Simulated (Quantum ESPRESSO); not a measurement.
TiAs:

```
As Ti
1.0
     3.68019    0.00000    0.00000
    -1.84009    3.18714    0.00000
     0.00000    0.00000    6.02367
As Ti
2 2
Direct
  0.33333 0.66667 0.25000
  0.66667 0.33333 0.75000
  0.00000 0.00000 0.00000
  0.00000 0.00000 0.50000
```

The cell is a database's computed one.

Base run:

- Program: Quantum ESPRESSO 7.5
- Functional: PBEsol
- Potentials or basis: GBRV 1.5 PBEsol
- Cutoff: 612 eV
- Density cutoff: 4898 eV
- k mesh: 8 × 8 × 5
- Occupations: fermi-dirac, width 0.05 eV
- Spin: no spin polarisation

Its results: band gap on the k mesh none (metal or under the smearing width); pressure -3.2 GPa.

Q: The run is repeated on the same cell with these changes: functional from PBEsol to LDA; potentials or basis from GBRV 1.5 PBEsol to GBRV 1.5 LDA. What comes out?

A: Band gap on the k mesh none (metal or under the smearing width); pressure -6.3 GPa.

Wall-clock times with 4 atoms in the input: LDA band structure, 79 s; PBEsol band structure, 82 s. They ran on 2 MPI ranks of Arm Neoverse V1. This isn't a like-for-like benchmark. The hosts were shared with other jobs.
